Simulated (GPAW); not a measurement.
Write an ASE script for GPAW 26.7.0 that does the following.

| Property | Result |
| --- | --- |
| Task | single point |
| Functional | PBEsol |
| Potentials or basis | PAW data sets generated in the run's folder for this functional |
| Cutoff | 600 eV |
| Basis | pw |
| k mesh | 6 × 6 × 6 |
| Occupations | fermi-dirac, width 0.05 eV |
| Spin | collinear spin, ferromagnetic start |
| Starting moments | [0.0, 0.0, 0.0, 0.0, 5.5, 5.5, 5.5, 5.5] μB |
| Maxiter | 150 |

MnGe:

```xyz
8
Lattice="4.7250 0.0000 0.0000 0.0000 4.7250 0.0000 0.0000 0.0000 4.7250" Properties=species:S:1:pos:R:3 pbc="T T T"
Ge    0.7448    0.7448    0.7448
Ge    3.1073    1.6177    3.9802
Ge    3.9802    3.1073    1.6177
Ge    1.6177    3.9802    3.1073
Mn    4.0771    4.0771    4.0771
Mn    1.7146    3.0104    0.6479
Mn    0.6479    1.7146    3.0104
Mn    3.0104    0.6479    1.7146
```

The cell is a database's computed one.

These files were run (other wordings do the same):

run.py

```python
from ase import Atoms
from ase.dft.bandgap import bandgap
from ase.io import write
from ase.units import GPa
from gpaw import GPAW, PW, setup_paths

setup_paths.insert(0, '.')

atoms = Atoms(['Ge', 'Ge', 'Ge', 'Ge', 'Mn', 'Mn', 'Mn', 'Mn'],
              cell=[[4.72500306, 0.0, 0.0],
                    [0.0, 4.72500306, 0.0],
                    [0.0, 0.0, 4.72500306]],
              scaled_positions=[[0.15763663, 0.15763663, 0.15763663],
                                [0.65763663, 0.34236337, 0.84236337],
                                [0.84236337, 0.65763663, 0.34236337],
                                [0.34236337, 0.84236337, 0.65763663],
                                [0.86288818, 0.86288818, 0.86288818],
                                [0.36288818, 0.63711182, 0.13711182],
                                [0.13711182, 0.36288818, 0.63711182],
                                [0.63711182, 0.13711182, 0.36288818]],
              pbc=True)
atoms.set_initial_magnetic_moments([0.0, 0.0, 0.0, 0.0, 5.5, 5.5, 5.5, 5.5])

calc = GPAW(mode=PW(600),
            xc='PBEsol',
            kpts={'size': (6, 6, 6), 'gamma': True},
            occupations={'name': 'fermi-dirac', 'width': 0.05},
            nbands=66,
            convergence={'density': 1e-05, 'energy': 1e-05},
            maxiter=150,
            txt='gpaw.txt')
atoms.calc = calc
energy = atoms.get_potential_energy()
forces = atoms.get_forces()
stress = atoms.get_stress()
calc.write('gs.gpw')
write('result.traj', atoms)
print(f'Energy: {energy:.6f} eV')
print('Forces (eV/A):')
print(forces.round(4))
print('Stress (GPa):', (stress / GPa).round(3))
print('Moments:', calc.get_magnetic_moments().round(3))
print('Fermi level:', round(calc.get_fermi_level(), 4), 'eV')
print(f'Gap: {bandgap(calc)[0]:.4f} eV, direct: {bandgap(calc, direct=True)[0]:.4f} eV')
```

Potentials or basis: PAW data sets generated in the run's folder for this functional, pw.

Launch:

```console
$ gpaw-setup -f PBEsol Ge Mn
$ OMP_NUM_THREADS=1 python run.py
```

Results of the run:

| Quantity | Value |
| --- | --- |
| Pressure | -3.7 GPa |
| Largest force | 0.069 eV/Å |
| Band gap on the k mesh | none (metal or under the smearing width) |
| Net moment | 7.60 μB per cell |
| Site moments | Ge -0.07; Mn +1.99 μB |

It took 4.9 min on 1 thread of AMD EPYC 9R45 96-Core Processor (Zen 5), on a shared host, peak memory 0.53 GiB.
